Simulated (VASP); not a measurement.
# HfS₂: convergence, self-consistent run

HfS₂, P3m1 (no. 156), 3 atoms in the cell. PBEsol; PAW potentials Hf_pv, S (PBE set). VASP 6.6.1. The cell is changed on purpose: last atom moved by 0.08 Å along z, cell strained by +1.0% along z.

Wanted: energy within 2 meV/atom; forces within 0.01 eV/Å.

What the run is for: forces.

POSCAR:
```
HfS2
1.0
    3.6396641800      0.0000000000      0.0000000000
   -1.8198320900      3.1520416411      0.0000000000
    0.0000000000      0.0000000000      6.1161180947
Hf S
1 2
Direct
    0.0000000000      0.0000000000      0.0000000000
    0.3333333300      0.6666666700      0.2360479500
    0.6666666700      0.3333333300      0.7771630400
```

The series start from Plane-wave cutoff (eV): 340; k-point mesh: 7 × 7 × 4; Precision mode (PREC): Accurate; Electronic algorithm: ALGO=Normal; Use of symmetry (ISYM): defaults. Each series keeps the choices made before it, and each single choice may use up half of a tolerance.

## Plane-wave cutoff (eV)

| Plane-wave cutoff (eV) | Energy less reference (meV/atom) | Forces, largest deviation (eV/Å) | SCF iterations | Time (s) |
|---|---|---|---|---|
| 210 | 36.3 | 0.070 | 14 | 8.4 |
| 260 | 8.7 | 0.006 | 15 | 9.7 |
| 300 | 3.9 | 0.012 | 14 | 12 |
| 340 | 1.7 | 0.007 | 14 | 13 |
| 390 | 0.8 | 0.004 | 14 | 13 |
| 460 | 0.5 | 0.002 | 14 | 23 |
| 550 | 0.2 | 0.000 | 14 | 19 |
| 650 (reference) | 0.0 | 0.000 | 14 | 28 |

Chosen: 390, the loosest value from which every tighter one stays within half of the tolerance.

## k-point mesh

| k-point mesh | Energy less reference (meV/atom) | Forces, largest deviation (eV/Å) | SCF iterations |
|---|---|---|---|
| 2 × 2 × 2 | 373.5 | 0.517 | 14 |
| 3 × 3 × 2 | 68.0 | 0.149 | 14 |
| 4 × 4 × 2 | 27.4 | 0.033 | 14 |
| 5 × 5 × 3 | 9.8 | 0.021 | 14 |
| 6 × 6 × 3 | 3.7 | 0.011 | 15 |
| 7 × 7 × 4 | 1.4 | 0.005 | 14 |
| 9 × 9 × 5 | 0.3 | 0.001 | 14 |
| 11 × 11 × 6 | 0.0 | 0.000 | 14 |
| 14 × 14 × 7 (reference) | 0.0 | 0.000 | 14 |

Chosen: 9 × 9 × 5.

## Precision mode (PREC)

| Precision mode (PREC) | Energy less reference (meV/atom) | Forces, largest deviation (eV/Å) | SCF iterations |
|---|---|---|---|
| SingleN | 0.2 | 0.001 | 14 |
| Normal | 0.0 | 0.000 | 14 |
| Accurate (reference) | 0.0 | 0.000 | 14 |

Chosen: SingleN.

## Electronic algorithm

| Electronic algorithm | Energy less reference (meV/atom) | Forces, largest deviation (eV/Å) | SCF iterations |
|---|---|---|---|
| ALGO=Normal | 0.0 | 0.000 | 14 |
| ALGO=Fast | 0.0 | 0.000 | 16 |
| ALGO=VeryFast | 0.0 | 0.002 | 22 |
| ALGO=All ISEARCH=1 | 0.0 | 0.000 | 20 |
| ALGO=All ISEARCH=0 | 0.0 | 0.000 | 20 |
| ALGO=Damped TIME=0.4 | 0.0 | 0.000 | 25 |
| ALGO=Damped TIME=0.1 | 0.0 | 0.000 | 44 |

Chosen: ALGO=Normal.

## Use of symmetry (ISYM)

| Use of symmetry (ISYM) | Energy less reference (meV/atom) | Forces, largest deviation (eV/Å) | SCF iterations |
|---|---|---|---|
| defaults | 0.0 | 0.000 | 14 |
| ISYM=1 | 0.0 | 0.000 | 14 |
| ISYM=0 | 0.0 | 0.000 | 14 |
| ISYM=-1 | 0.0 | 0.000 | 14 |

Chosen: defaults.

## All choices together

| Input | Energy less reference (meV/atom) | Forces, largest deviation (eV/Å) |
|---|---|---|
| the program's defaults (naive) | 36.4 | 0.019 |
| chosen settings | 1.3 | 0.003 |
| reference settings throughout | 0.0 | 0.000 |

The tolerance is met.

Values of the reference run: Forces: 0, 0, 0.6284, 0, 0, -0.0653, 0, 0, -0.5631 eV/Å.

## The input

INCAR:
```
SYSTEM = HfS2
GGA = PS ; ISMEAR = 0
SIGMA = 0.03 ; LWAVE = .False.
LCHARG = .False. ; ISIF = 2
PREC = SingleN ; LASPH = .True.
LREAL = .False. ; ALGO = Normal
EDIFF = 1E-6 ; NELM = 120
GGA_COMPAT = .False. ; ENCUT = 390
EFERMI = MIDGAP
```

KPOINTS:
```
Automatic mesh
0
Gamma
  9 9 5
  0 0 0
```

Commands:
```
cat potpaw_PBE.64/Hf_pv/POTCAR potpaw_PBE.64/S/POTCAR > POTCAR
mpirun -np 1 vasp_std > vasp.out
```

The chosen input took VASP 6.6.1 16 s on 1 core (Intel Xeon Platinum 8488C (Sapphire Rapids)), a shared host.

## An input that fails: damping step far too long

The electronic loop stops at its limit of 65 steps.

Changes against the starting input:
```
- ALGO = Normal
- NELM = 120
+ ALGO = Damped
+ NELM = 65
+ TIME = 2.0
```
